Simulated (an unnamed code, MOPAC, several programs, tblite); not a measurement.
Many methods on one cell: LuVO4 (I4_1/a)

A 12-atom cell of LuVO4 (I4_1/a) from a materials database, relaxed with r2SCAN in the unnamed code, was computed with several methods. The symmetry is I4_1/a (No. 88, tetragonal); a = 4.969 Å, c = 10.992 Å in the conventional setting, 11.31 Å³ an atom. Around Lu lie 8 O at 2.30–2.34 Å; around V lie 4 O at 1.72 Å; around O lie 1 V at 1.72 Å and 2 Lu at 2.30–2.34 Å. (Simulation; spin polarisation is off.)

```yaml
crystal:
  lattice:
    - [-2.48463, 2.48463, 5.49607]
    - [2.48463, -2.48463, 5.49607]
    - [2.48463, 2.48463, -5.49607]
  atoms:
    - { symbol: Lu, position: [0.50000, 0.50000, 0.00000] }
    - { symbol: Lu, position: [0.25000, 0.75000, 0.50000] }
    - { symbol: V, position: [0.00000, 0.00000, 0.00000] }
    - { symbol: V, position: [0.75000, 0.25000, 0.50000] }
    - { symbol: O, position: [0.93087, 0.82510, 0.59370] }
    - { symbol: O, position: [0.57510, 0.48140, 0.39424] }
    - { symbol: O, position: [0.08716, 0.18087, 0.60576] }
    - { symbol: O, position: [0.23140, 0.33716, 0.40630] }
    - { symbol: O, position: [0.51860, 0.91284, 0.09370] }
    - { symbol: O, position: [0.66284, 0.06913, 0.89424] }
    - { symbol: O, position: [0.17490, 0.76860, 0.10576] }
    - { symbol: O, position: [0.81913, 0.42490, 0.90630] }
```

Gaps and times are for a single point on this cell; volume and bulk modulus come from each method's own relaxation or energy curve at fixed shape, which is too stiff where a cell has free coordinates or axes. Times are rough, from shared hosts (Arm Neoverse V1), and each method has its own mesh and cell size. A double dagger marks a value from a curve with shape and coordinates held. PM6 (MOPAC), PM7 (MOPAC), GFN1-xTB (tblite), GFN2-xTB (tblite) treat a cluster of cells at its zone centre, which samples few k points: where these miss a band edge, the gap comes out too large for that reason alone. Gaps from k meshes are read at a limited set of points (mesh, symmetry points, PBE's band edges), so each method's own least gap may be somewhat smaller. xTB and the PM methods were fitted mostly to molecules, and can miss a solid's gap by electronvolts. d marks a direct gap, i an indirect one (no mark: not told apart), a dash a value that wasn't computed or didn't pass its checks.

```json
{"method": "GFN1-xTB (tblite)", "kind": "tight binding", "gap (eV)": "1.78", "own volume (Å³/atom)": "11.03‡", "bulk modulus (GPa)": "97‡", "atoms computed": "96", "processor time": "–"}
{"method": "light PBE (260 eV and a coarse mesh)", "kind": "light plane-wave", "gap (eV)": "2.70 d", "own volume (Å³/atom)": "–", "bulk modulus (GPa)": "–", "atoms computed": "12", "processor time": "8.3 s"}
{"method": "GFN2-xTB (tblite)", "kind": "tight binding", "gap (eV)": "1.73", "own volume (Å³/atom)": "–", "bulk modulus (GPa)": "–", "atoms computed": "96", "processor time": "–"}
{"method": "PM6 (MOPAC)", "kind": "semi-empirical", "gap (eV)": "10.79", "own volume (Å³/atom)": "–", "bulk modulus (GPa)": "–", "atoms computed": "96", "processor time": "–"}
{"method": "PM7 (MOPAC)", "kind": "semi-empirical", "gap (eV)": "5.90", "own volume (Å³/atom)": "–", "bulk modulus (GPa)": "–", "atoms computed": "96", "processor time": "–"}
{"method": "PBE", "kind": "semilocal", "gap (eV)": "2.60 d", "own volume (Å³/atom)": "11.66", "bulk modulus (GPa)": "194‡", "atoms computed": "12", "processor time": "71 s"}
{"method": "r2SCAN", "kind": "semilocal", "gap (eV)": "2.94 d", "own volume (Å³/atom)": "11.31", "bulk modulus (GPa)": "216‡", "atoms computed": "12", "processor time": "2.4 min"}
```

Against r2SCAN (2.94 eV) and with closed or daggered gaps left aside, the nearest gap at the points sampled is that of light PBE (260 eV and a coarse mesh) (-0.24 eV) and the farthest that of PM6 (MOPAC) (+7.85 eV). r2SCAN is only a yardstick of convenience: semilocal gaps usually lie below measured ones, which GLLB-SC and hybrids aim to mend.

Volumes against r2SCAN's: PBE +3.1 %.

Runs without a result: GLLB-SC (GPAW) (single point).

Spin-orbit coupling is left out.
